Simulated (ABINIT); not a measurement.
WSeS, 6 atoms in the cell. The cell holds a slab with vacuum, 6 atoms: a = 3.248 Å, b = 3.248 Å, c = 22.773 Å, α = 90.00°, β = 90.00°, γ = 120.00°. 

- Program: ABINIT 10.8.3 (patched build)
- Task: single point
- Functional: PBEsol
- Potentials or basis: JTH PAW PBE v2.0
- Cutoff: 544 eV
- k mesh: 9 × 9 × 2
- Occupations: fermi-dirac, width 0.05 eV
- Spin: no spin polarisation
- Fine-grid cutoff: 1088.46 eV

Potentials or basis: JTH PAW PBE v2.0.

The run is started by

```bash
$ mpirun --bind-to none -np 4 abinit run.abi > log 2>&1
```

Hardware: 4 MPI ranks on Arm Neoverse V2 (shared host).

Estimate the wall time of this run.

Run time: 5 min on 4 MPI ranks on Arm Neoverse V2, with other jobs on the host, peak memory 0.84 GiB a rank. Counts: scf iterations 79, mpi ranks 4, k points 24, bands 32, plane waves 6024.
